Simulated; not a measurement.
# Convergence test, HF

These are results of DFT r2SCAN, scalar-relativistic, plane waves, PAW, not measurements.

```cif
data_structure
_symmetry_space_group_name_H-M 'P 1'
_symmetry_Int_Tables_number 1
_cell_length_a 2.7869
_cell_length_b 2.7869
_cell_length_c 5.1810
_cell_angle_alpha 90.000
_cell_angle_beta 90.000
_cell_angle_gamma 106.432
_cell_volume 38.59
loop_
_atom_site_label
_atom_site_type_symbol
_atom_site_fract_x
_atom_site_fract_y
_atom_site_fract_z
_atom_site_occupancy
H1 H 0.55223 0.44777 0.45576 1
H2 H 0.44777 0.55223 0.95576 1
F1 F 0.74691 0.25309 0.38224 1
F2 F 0.25309 0.74691 0.88224 1
```

| Item | Value |
| --- | --- |
| plane-wave cutoff | 500 eV |
| occupation rule | Gaussian smearing, 0.02 eV |
| spin treatment | unpolarised |

The atoms are held and the k-point mesh is swept. Energies are extrapolated to zero smearing and count from the reference run, 12×12×8. The cell isn't necessarily relaxed at this level. The meshes are Γ-centred. Pressure is positive in compression.

**Question.** One run gave ΔE = 63.3 meV/atom and P = -0.86 GPa. Which k-point mesh did it use, of 1×1×1, 2×2×2, 4×4×2, 6×6×4, 8×8×4, 8×8×6, 10×10×6, 12×12×6?

**Answer.** 2×2×2. All runs:

```csv
mesh,ΔE (meV/atom),P (GPa),largest change of a force component (eV/Å),gap on mesh (eV),irreducible points
1×1×1,1124,21.66,2.191,7.135,1
2×2×2,63.3,-0.86,0.270,7.561,6
4×4×2,0.33,-3.06,0.003,7.626,14
6×6×4,0.00,-3.08,0.000,7.627,39
8×8×4,0.00,-3.08,0.000,7.627,63
8×8×6,0.00,-3.08,0.000,7.627,84
10×10×6,0.00,-3.08,0.000,7.627,124
12×12×6,0.00,-3.08,0.000,7.627,172
12×12×8,0.00,-3.08,0.000,7.627,215
```

Cost: 9 timed runs behind this (r2SCAN single point; inputs of 4 atoms) took 0.93 to 8.9 s of wall time each (median 3.1 s), on 2 threads (processor not recorded). The program was a development build.
